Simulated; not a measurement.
# Fe3Si (Fm-3m): energies of magnetic orders

One table from this session's results is given with a row withheld; the runs are named, their logs left out.

Computed with an electronic-structure code (DFT r²SCAN, scalar-relativistic, plane waves, PAW, unless a step's input says otherwise).

## The system as given

It takes space group Fm-3m (No. 225, cubic). Conventional cell: a = 5.628 Å, b = 5.628 Å, c = 5.628 Å, α = 90.00°, β = 90.00°, γ = 90.00°. Fe (site symmetry m-3m) is surrounded by 8 Fe at 2.44 Å. Fe (site symmetry -43m) is surrounded by 4 Fe at 2.44 Å and 4 Si at 2.44 Å. Around Si (site symmetry m-3m) lie 8 Fe at 2.44 Å.

Structure file:

```cif
data_structure
_symmetry_space_group_name_H-M 'Fm-3m'
_symmetry_Int_Tables_number 225
_cell_length_a 5.6279
_cell_length_b 5.6279
_cell_length_c 5.6279
_cell_angle_alpha 90.000
_cell_angle_beta 90.000
_cell_angle_gamma 90.000
_cell_volume 178.26
loop_
_atom_site_label
_atom_site_type_symbol
_atom_site_symmetry_multiplicity
_atom_site_Wyckoff_symbol
_atom_site_fract_x
_atom_site_fract_y
_atom_site_fract_z
_atom_site_occupancy
Fe1 Fe 4 b 0.50000 0.00000 0.00000 1
Fe2 Fe 8 c 0.25000 0.75000 0.75000 1
Si1 Si 4 a 0.00000 0.00000 0.00000 1
```

This cell comes from an earlier session at r²SCAN: 11.141 Å³/atom at -0.06 GPa, on a 12×12×12 mesh.

Set-up of the first run:

input.yaml reads:

```yaml
crystal:
  lattice:
    - [0.0, 2.8139582572, 2.8139582572]
    - [2.8139582572, 0.0, 2.8139582572]
    - [2.8139582572, 2.8139582572, 0.0]
  atoms:
    - { symbol: Fe, position: [0.5, 0.5, 0.5], spin: 2.5 }
    - { symbol: Fe, position: [0.25, 0.25, 0.25], spin: -2.5 }
    - { symbol: Fe, position: [0.75, 0.75, 0.75], spin: -2.5 }
    - { symbol: Si, position: [0.0, 0.0, 0.0] }
basis:
  ecutwfc: 500
  ecutrho_ratio: 4
kpoints:
  mp_grid: { grid: [12, 12, 12] }
hamiltonian:
  xc: r2scan
scf:
  occupations: { method: gaussian, width: 0.05 }
  lower_state_search: "off"
output:
  forces: true
  stress: true
  eigenvalues: true
  populations: true
magnetization:
  spin_polarized: true
```

Launch:

```sh
> dft run input.yaml --threads 2 --pin off --max-ram 5120MiB --backend cpu --events-out ev --progress --plain --runs-dir out
```

Steps of the session up to this table: Ferrimagnetic, in the cell as typed; Ferromagnetic, larger cell; Antiferromagnetic, propagation vector (1/2, 1/2, -1/2); No spin polarisation.

One of the session's tables, all rows but one given; the rest of the session is left out.

It belongs to the step «The orders side by side». 

```
                                                 order  above the lowest (meV/atom)  largest moment (μB)  pressure (GPa)
                                         ferromagnetic                          0.0                 2.66            -0.1
                   ferrimagnetic, in the cell as typed                            ?                    ?               ?
antiferromagnetic, propagation vector (1/2, 1/2, -1/2)                        248.0                 2.60            -4.3
                                  no spin polarisation                        564.8                 0.00           -19.2
```

Estimate the missing values for ferrimagnetic, in the cell as typed.

**Answer.** above the lowest (meV/atom): 313.4; largest moment (μB): 2.05; pressure (GPa): -2.6. In the column «above the lowest (meV/atom)» it lies between antiferromagnetic, propagation vector (1/2, 1/2, -1/2) (248.0) and no spin polarisation (564.8).

The first row is the run of the earlier session that started with parallel moments (-3524.3868 eV/atom).

Limits of these values: Only these orders were tried, at zero temperature; the one found in experiment may not be among them. Warnings in the runs' records: stability check not made.

Run times: 5 of the runs behind this (r2SCAN single point; inputs of 4 to 8 atoms) needed 13 s to 5.8 min of wall time each (median 84 s), on 2 threads of Intel Xeon at 2.5 GHz (Skylake/Cascade Lake). The hosts were shared, so the times are rough. The program was a development build.
